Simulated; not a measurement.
# C: equation of state

The task here is to estimate one member of a computed series from the others.

Program: an electronic-structure code. Level of theory: DFT r²SCAN, scalar-relativistic. These are calculated values, not measurements.

### The structure to begin with

The structure is cubic, space group Fd-3m (No. 227). Conventional cell: a = 3.561 Å, b = 3.561 Å, c = 3.561 Å, α = 90.00°, β = 90.00°, γ = 90.00°. C (site symmetry -43m) is surrounded by 4 C at 1.54 Å.

Structure file:

```
CELL_PARAMETERS angstrom
0.00000 1.78037 1.78037
1.78037 0.00000 1.78037
1.78037 1.78037 0.00000
ATOMIC_POSITIONS crystal
C 0.00000 0.00000 0.00000
C 0.25000 0.25000 0.25000
```

The cell is one relaxed in the Materials Project, used as it stands.

Atoms are numbered in the order of the input: C1, C2.

Set-up of the first run:

The input, input.yaml:

```yaml
crystal:
  lattice:
    - [0.0, 1.7443373928, 1.7443373928]
    - [1.7443373928, 0.0, 1.7443373928]
    - [1.7443373928, 1.7443373928, 0.0]
  atoms:
    - { symbol: C, position: [0.0, 0.0, 0.0] }
    - { symbol: C, position: [0.25, 0.25, 0.25] }
kpoints:
  mp_grid: { grid: [14, 14, 14] }
scf:
  occupations: { method: fermi_dirac, width: 0.03 }
hamiltonian:
  xc: r2scan
  pseudopotentials: { kind: all_electron, lapw: { basis_error: 0.0005 } }
output:
  forces: true
  stress: true
  eigenvalues: true
```

Command:

```
$ dft run input.yaml --threads 1 --pin off --max-ram 2048MiB --backend cpu --events-out ev --progress --plain --runs-dir out
```

Among the steps run: Volume × 0.9405, LAPW; Volume × 0.9405, PAW; Volume × 0.9405, crystal datasets; Volume × 0.97, LAPW; Volume × 0.97, PAW; Volume × 1.03, LAPW; Volume × 1.03, PAW; Volume × 1.06, LAPW; Volume × 1.06, PAW; Volume × 1.06, crystal datasets.

One table of the session follows, with a row left open; its other results are not shown here.

```
          method  volume (Å³/atom)  gap on the k mesh (eV)
            LAPW             5.308                    4.50
            LAPW             5.474                    4.43
            LAPW             5.643                    4.36
            LAPW             5.813                    4.29
            LAPW             5.982                    4.22
             PAW             5.308                    4.51
             PAW             5.474                    4.43
             PAW             5.643                    4.36
             PAW             5.813                    4.29
             PAW             5.982                       ?
crystal datasets             5.308                    4.50
crystal datasets             5.643                    4.36
crystal datasets             5.982                    4.22
```

**Question.** Estimate the row for PAW, 5.982.

The run gave: gap on the k mesh (eV): 4.23. In the column «gap on the k mesh (eV)» it lies between crystal datasets, 5.982 (4.22) and LAPW, 5.813 (4.29).

To keep in mind: A measured bulk modulus of C is 442 GPa (quoted in “Equation of state of cubic boron nitride at high pressures and temperatures”, 2007, arxiv:cond-mat/0702656); the calculated 451 GPa misses it by +2.0 %. 3 values of this kind are on record (442 to 444.8 GPa); this one was drawn at random among those near their median, those with a stated uncertainty first. Warnings in the runs' records: crystal datasets made.

**Measured values.**

From “Equation of state of cubic boron nitride at high pressures and temperatures”, 2007, arxiv:cond-mat/0702656, for a bulk crystal of C: bulk modulus 442 ± 5 GPa.

Run times: 13 timed runs behind this (inputs of 2 atoms) needed 1.8 to 25 s of wall time each (median 6.1 s), on one thread (processor not recorded). The program was a development build.
